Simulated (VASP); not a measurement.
# MgO (a cell with a defect) in VASP: notebook, part 2 of 2

VASP 6.6.1.

### 3 Single point, HSE06

File POSCAR:

```
MgO                                     
1.0
   -4.2449620000      4.2449620000     -4.2449620000
    4.2449620000      4.2449620000      4.2449620000
    4.2449620000     -4.2449620000     -4.2449620000
  Mg              O             
    15    15
Direct
     0.2451982104216357    0.9900849348573965    0.7460789451411816
     0.9970843364145560    0.2518800760719453    0.7468063330881151
     0.5002882089817268    0.0009515027858886    0.5013143745612140
     0.7558810406746796    0.5007997438731346    0.7460845324132566
     0.2457257286038050    0.2523617909445454    0.4981854151270194
     0.4948643475834358    0.7495939811826287    0.7468246340422295
     0.7556990671448375    0.0113614973624366    0.2566993648485613
     0.5117041570886348    0.2572362179240433    0.2561137863808864
     0.7552821686820410    0.7441671131245111    0.4995064066773501
     0.0006219270085120    0.0009245517355279    0.0015713186705857
     0.2452287188050645    0.5008962382031346    0.2567456840619859
     0.9987030183424060    0.7442017360652015    0.2560751332384565
     0.7553103569826273    0.2574644106598739    0.0127669596822478
     0.4949651974224197    0.5007209859184300    0.9957986335795259
     0.2457580030170401    0.7490196092960727    0.9948911962722333
     0.0005358877163966    0.7645172379680273    0.7651773239588441
     0.5022485387755142    0.5010648346175945    0.4999404382539352
     0.7507501855366819    0.0011647190577777    0.7519934087418657
     0.2643514994029721    0.7645997921988346    0.5014735377674144
     0.5007831785965076    0.2498666966725444    0.7505479344085436
     0.9988449435022569    0.9976461749524488    0.4999734813587602
     0.7338307990133269    0.5007442711767300    0.2347024865973787
     0.5004870945001529    0.7520520451690814    0.2526860764760976
     0.7367668397597076    0.2370351601500519    0.5014517874635521
     0.9989860645435716    0.5008736999891591    0.0027054849087792
     0.2506724439742670    0.0010953419282323    0.2519058159152919
     0.0005400248582005    0.2371562239518354    0.2377743099104595
     0.7519642137275770    0.7523305411948943    0.0017470779015095
     0.5017832007590675    0.0037083314968828    0.0027593973315421
     0.2493679081603697    0.2496498194711349    0.0016979612211765
```

File INCAR.step1:

```
PREC = Normal
ENCUT = 400
EDIFF = 1E-5
ISMEAR = 0
SIGMA = 0.01
LREAL = Auto
LASPH = T
NELM = 80
ALGO = Normal
ISIF = 2
LWAVE = T
LCHARG = F
NBANDS = 81
ICORELEVEL = 1
NELECT = 122.0
GGA = PE
```

File INCAR.step2:

```
PREC = Normal
ENCUT = 400
EDIFF = 1E-6
ISMEAR = 0
SIGMA = 0.01
LREAL = Auto
LASPH = T
NELM = 80
ALGO = Normal
ISIF = 2
LWAVE = F
LCHARG = F
GGA = PE
LHFCALC = T
HFSCREEN = 0.2
PRECFOCK = Fast
NBANDS = 81
ICORELEVEL = 1
NELECT = 122.0
ISTART = 1
```

File KPOINTS:

```
Automatic mesh
0
Gamma
  1 1 1
```

Potentials or basis: VASP PAW PBE potentials, release 64 (Mg, O).

On the command line:

```
$ cat potpaw_PBE.64/Mg/POTCAR potpaw_PBE.64/O/POTCAR > POTCAR
$ cp INCAR.step1 INCAR
$ mpirun -np 8 vasp_gam > vasp.out
$ cp INCAR.step2 INCAR
$ mpirun -np 8 vasp_gam > vasp.out
```

OUTCAR:

```text
PREC = Normal
   ENCUT = 400
   EDIFF = 1E-6
   ISMEAR = 0
   LREAL = Auto
   LASPH = T
   NELM = 80
   ISIF = 2
   GGA = PE
   LHFCALC = T
   HFSCREEN = 0.2
   PRECFOCK = Fast
   NELECT = 122.0
   ISTART = 1

 ion  position               nearest neighbor table
   1  0.245  0.990  0.746-  19 2.08  16 2.08  29 2.12  21 2.12  20 2.17  30 2.17  15 2.94   9 2.94
                            12 2.94   6 2.94   3 3.00  10 3.00   2 3.06   5 3.06   8 3.06  13 3.06
   2  0.997  0.252  0.747-  24 2.09  18 2.13  21 2.13  25 2.14  30 2.16   7 2.94   4 2.94   3 2.98
                            15 2.98   5 2.99  14 2.99  10 3.04   9 3.05  13 3.05   1 3.06  11 3.06
   3  0.500  0.001  0.501-  24 2.01  19 2.01  20 2.11  23 2.11  26 2.12  18 2.13   2 2.98   6 2.98
                             4 3.00   1 3.00   7 3.00  11 3.00   8 3.01  12 3.01   5 3.04  15 3.04
   4  0.756  0.501  0.746-  16 2.08  24 2.08  25 2.12  17 2.12  20 2.17  28 2.17  15 2.94   9 2.94
                             8 2.94   2 2.94   3 3.00  10 3.00   6 3.06   5 3.06  12 3.06  13 3.06
   5  0.246  0.252  0.498-  27 2.09  26 2.13  21 2.14  17 2.14  20 2.16  11 2.94   7 2.94  10 2.98
                             6 2.99   2 2.99  14 2.99   3 3.04   8 3.05  12 3.05   4 3.06   1 3.06
   6  0.495  0.750  0.747-  19 2.09  18 2.13  17 2.13  29 2.14  28 2.16  11 2.94   1 2.94   3 2.98
                            15 2.98   5 2.99  14 2.99  10 3.04   9 3.05  13 3.05   4 3.06   7 3.06
   7  0.756  0.011  0.257-  24 2.08  27 2.08  29 2.12  21 2.12  28 2.17  23 2.17   8 2.94  13 2.94
                             5 2.94   2 2.94   3 3.00  10 3.00   6 3.06  15 3.06   9 3.06  12 3.06
   8  0.512  0.257  0.256-  22 2.08  24 2.09  29 2.11  17 2.11  30 2.16  26 2.18   9 2.92  13 2.92
                             7 2.94   4 2.94   3 3.01  14 3.03   5 3.05  15 3.05   1 3.06  11 3.06
   9  0.755  0.744  0.500-  22 2.07  16 2.09  17 2.11  21 2.11  23 2.16  18 2.18  12 2.92   8 2.92
[... 14 lines left out ...]
  17  0.502  0.501  0.500-   9 2.11   8 2.11   4 2.12  11 2.12   6 2.13   5 2.14
  18  0.751  0.001  0.752-  10 2.12   3 2.13   2 2.13   6 2.13  13 2.18   9 2.18
  19  0.264  0.765  0.501-   3 2.01   1 2.08  11 2.08   6 2.09  12 2.09
  20  0.501  0.250  0.751-   3 2.11  14 2.13  13 2.16   5 2.16   4 2.17   1 2.17
  21  0.999  0.998  0.500-   9 2.11  12 2.11   1 2.12   7 2.12   2 2.13   5 2.14
  22  0.734  0.501  0.235-  14 2.03  13 2.07   9 2.07  12 2.08   8 2.08
  23  0.500  0.752  0.253-   3 2.11  14 2.13  15 2.16   9 2.16  11 2.17   7 2.17
  24  0.737  0.237  0.501-   3 2.01   4 2.08   7 2.08   2 2.09   8 2.09
  25  0.999  0.501  0.003-  12 2.11  13 2.11   4 2.12  11 2.12  15 2.13   2 2.14
  26  0.251  0.001  0.252-   3 2.12  10 2.12   5 2.13  15 2.14   8 2.18  12 2.18
  27  0.001  0.237  0.238-  10 2.01  11 2.08   7 2.08   5 2.09  13 2.09
[... 242 lines left out ...]
  14-  1s  -1249.4392  2s    -69.9312  2p    -36.6828
  15-  1s  -1250.1492  2s    -70.5234  2p    -37.2776
  16-  1s   -500.4481
  17-  1s   -501.2495
  18-  1s   -500.8164
  19-  1s   -500.4474
  20-  1s   -500.8847
  21-  1s   -501.2499
  22-  1s   -500.3493
  23-  1s   -500.8839
  24-  1s   -500.4464
  25-  1s   -501.2505
  26-  1s   -500.8168
  27-  1s   -500.4456
  28-  1s   -500.8845
  29-  1s   -501.2494
  30-  1s   -500.8847

 E-fermi :   4.0787     XC(G=0):  -8.8129

 val. band max:        3.9573792524   @ k =   0.0000   0.0000   0.0000
 cond. band min:       8.6683821940   @ k =   0.0000   0.0000   0.0000
 fundamental gap:      4.7110029416
 Fermi energy:         4.0787087339

 k-point     1 :       0.0000    0.0000    0.0000
  band No.  band energies     occupation
      1     -17.4618      2.00000
      2     -16.6836      2.00000
      3     -16.6822      2.00000
      4     -16.6816      2.00000
      5     -16.2120      2.00000
      6     -16.2107      2.00000
[... 65 lines left out ...]
     72      12.6101      0.00000
     73      12.6270      0.00000
 [bands above 73 left out]

------------------------ aborting loop because EDIFF is reached ----------------------------------------

  FORCE on cell =-STRESS in cart. coord.  units (eV):
  Direction    XX          YY          ZZ          XY          YZ          ZX
  --------------------------------------------------------------------------------------
  -------------------------------------------------------------------------------------
  Total       -1.1418141     -1.0609785     -3.7437258      0.0382586     -0.0240439     -0.0276250
  in kB       -5.9789451     -5.5556610    -19.6034815      0.2003355     -0.1259023     -0.1446545
  external PRESSURE =     -10.3793625 kB  Pullay stress =       0.0000000 kB

 VOLUME and BASIS-vectors are now :
 -----------------------------------------------------------------------------
  energy-cutoff  :      400.00
  volume of cell :      305.97
      direct lattice vectors                 reciprocal lattice vectors
    -4.244962000  4.244962000 -4.244962000     0.000000000  0.117786685 -0.117786685
     4.244962000  4.244962000  4.244962000     0.117786685  0.117786685  0.000000000
     4.244962000 -4.244962000 -4.244962000     0.117786685  0.000000000 -0.117786685

 POSITION                                       TOTAL-FORCE (eV/Angst)
 -----------------------------------------------------------------------------------
      6.32909      2.07665     -0.00506        -0.008419     -0.007457     -0.007451
      0.00680      2.13164     -6.33353         0.005090     -0.415663      0.055021
      0.00840     -0.00032     -4.24773        -0.002344     -0.001727     -0.019169
      2.08429      2.16746     -4.24991        -0.009399      0.009783     -0.006365
      2.14295     -0.00042     -2.08661        -0.417683      0.000382      0.043887
      4.25156      2.11244     -2.08892         0.008115      0.418467      0.057032
[... 22 lines left out ...]
     -2.10260      2.13408     -2.12602        -0.147609     -0.147102      0.004410
      0.00840      2.11110     -0.00601        -0.009713      0.189190      0.155603
 -----------------------------------------------------------------------------------
    total drift:                               -0.009268     -0.002628      0.028968

  FREE ENERGIE OF THE ION-ELECTRON SYSTEM (eV)
  ---------------------------------------------------
  free  energy   TOTEN  =      -200.5257194383 eV

  energy  without entropy=     -200.5257194383  energy(sigma->0) =     -200.52571944
```

OUTCAR.step1:

```text
PREC = Normal
   ENCUT = 400
   EDIFF = 1E-5
   ISMEAR = 0
   LREAL = Auto
   LASPH = T
   NELM = 80
   ISIF = 2
   NELECT = 122.0
[... 407 lines left out ...]
      4.25156      2.11244     -2.08892         0.007275      0.354949      0.047109
[... 22 lines left out ...]
     -2.10260      2.13408     -2.12602        -0.165712     -0.165549      0.003469
      0.00840      2.11110     -0.00601        -0.008581      0.221827      0.175941
 -----------------------------------------------------------------------------------
    total drift:                                0.010232     -0.002343      0.025995

  FREE ENERGIE OF THE ION-ELECTRON SYSTEM (eV)
  ---------------------------------------------------
  free  energy   TOTEN  =      -164.9189364500 eV

  energy  without entropy=     -164.9189364500  energy(sigma->0) =     -164.91893645
```

Wall time 39 s (8 MPI ranks of Intel Xeon Platinum 8259CL at 2.50GHz (Skylake/Cascade Lake), shared host); peak memory 0.28 GiB.

What came out:

```yaml
Free_energy: -200.5257 eV
Largest_force: 0.512 eV/Å
Band_gap_on_the_k_mesh: 4.71 eV, direct
```

Forces on the atoms (eV/Å):
```
Mg  -0.008 -0.007 -0.007
Mg   0.005 -0.416  0.055
Mg  -0.002 -0.002 -0.019
Mg  -0.009  0.010 -0.006
Mg  -0.418  0.000  0.044
Mg   0.008  0.418  0.057
Mg   0.009  0.011 -0.010
Mg   0.004  0.012 -0.011
Mg  -0.002 -0.002 -0.010
Mg   0.001 -0.004 -0.007
Mg   0.008 -0.007 -0.011
Mg   0.007 -0.005 -0.011
Mg   0.008 -0.005 -0.014
Mg   0.007  0.001 -0.512
Mg   0.437  0.000  0.049
O    0.049  0.001 -0.103
O    0.150 -0.160  0.011
O   -0.020  0.001  0.016
O   -0.001  0.040 -0.102
O    0.176 -0.006  0.162
O    0.148  0.157  0.011
O    0.003  0.004  0.151
O   -0.191  0.002  0.150
O   -0.002 -0.041 -0.105
O   -0.143  0.144  0.002
O   -0.018  0.001  0.014
O   -0.034  0.002 -0.106
O   -0.014 -0.192  0.154
O   -0.148 -0.147  0.004
O   -0.010  0.189  0.156
```

Core levels (eV, on the scale of the bands):
```tsv
atom	levels
1 Mg	1s -1250.0, 2s -70.4, 2p -37.2
2 Mg	1s -1250.1, 2s -70.5, 2p -37.3
3 Mg	1s -1249.1, 2s -69.6, 2p -36.4
4 Mg	1s -1250.0, 2s -70.4, 2p -37.2
5 Mg	1s -1250.1, 2s -70.5, 2p -37.3
6 Mg	1s -1250.1, 2s -70.5, 2p -37.3
```

Caveat: the cell is charged against a uniform background, so pressure and absolute levels hang on convention; the cutoff is under 1.25 times the usual one of these potentials, so pressure, stress and relaxed cells hold a basis-set (Pulay) error; the PAW data sets were made with another functional, which shifts forces and pressure a little.
